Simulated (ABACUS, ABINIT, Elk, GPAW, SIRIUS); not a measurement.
**The band gap of CsSnI3**

```cif
data_structure
_symmetry_space_group_name_H-M 'Pm-3m'
_symmetry_Int_Tables_number 221
_cell_length_a 6.2057
_cell_length_b 6.2057
_cell_length_c 6.2057
_cell_angle_alpha 90.000
_cell_angle_beta 90.000
_cell_angle_gamma 90.000
_cell_volume 238.99
loop_
_atom_site_label
_atom_site_type_symbol
_atom_site_symmetry_multiplicity
_atom_site_Wyckoff_symbol
_atom_site_fract_x
_atom_site_fract_y
_atom_site_fract_z
_atom_site_occupancy
Cs1 Cs 1 a 0.00000 0.00000 0.00000 1
I1 I 3 c 0.50000 0.50000 0.00000 1
Sn1 Sn 1 b 0.50000 0.50000 0.50000 1
```

The cell was measured well above room temperature.

```csv
rung,level,program and potentials,cutoff (eV),k mesh,smearing,task,core time,chip,band gap (eV),notes
LDA,LDA,"ABACUS, PseudoDojo NC SR 0.4.1 LDA standard, plane waves",993,4 × 4 × 4,fermi-dirac 0.05,single point,-,Intel Xeon Platinum 8488C Sapphire Rapids,0.28,-
LDA,LDA,"ABINIT, PseudoDojo NC SR LDA v0.4.1 standard",952,4 × 4 × 4,fermi-dirac 0.05,single point,-,Intel Xeon 6975P-C Granite Rapids,0.28,-
GGA,PBEsol,"Elk, all-electron APW+lo",-,5 × 5 × 5,fermi-dirac 0.05,band structure,-,Arm Neoverse V1,0.27,from the band path
GGA,PBE,"Elk, all-electron APW+lo",-,5 × 5 × 5,fermi-dirac 0.05,band structure,-,Arm Neoverse V1,0.31,from the band path
GGA,RPBE,"GPAW, the program's PAW data sets (release 1.2.1) made for this functional",400,4 × 4 × 4,fermi-dirac 0.001,dielectric tensor,5.3 min,Arm Neoverse V2,0.31,-
LDA,LDA,"GPAW, the program's PAW data sets (release 1.2.1) made for this functional",600,5 × 5 × 5,fermi-dirac 0.05,band structure,6.7 min,AMD EPYC 7R43 Zen 3,0.29,from the band path
GGA,PBE,"GPAW, GPAW PAW data sets (gpaw-data 1.2.1)",600,5 × 5 × 5,fermi-dirac 0.05,band structure,11 min,AMD EPYC 7R43 Zen 3,0.30,from the band path
GGA,PBE,"SIRIUS, all-electron FP-LAPW (Koelling-Harmon valence), apw+lo standard",-,5 × 5 × 5,fermi-dirac 0.05,band structure,-,Arm Neoverse V1,0.32,from the band path
model potential,TB-mBJ,"Elk, all-electron APW+lo",-,5 × 5 × 5,fermi-dirac 0.05,band structure,-,Arm Neoverse V1,0.58,from the band path
```

Times are single runs on shared hosts and different chips, so they are rough; meshes, cutoffs and the tasks' sizes weigh on the time. All rows: no spin polarisation. Gaps are the least found on the k mesh or the band path, and a mesh can miss the band edges. Smearing widths are in eV. Meshes differ between rows, which moves values too. All levels ran on this one cell, unrelaxed unless noted. Meshes are those of the run's cell of 5 atoms unless a note names another. Runs on faulty files, with rough fits or with known faults for this quantity aren't shown. No row holds spin-orbit coupling.

By rung: LDA 0.28 to 0.29; GGA 0.27 to 0.32; model potential 0.58 (eV).
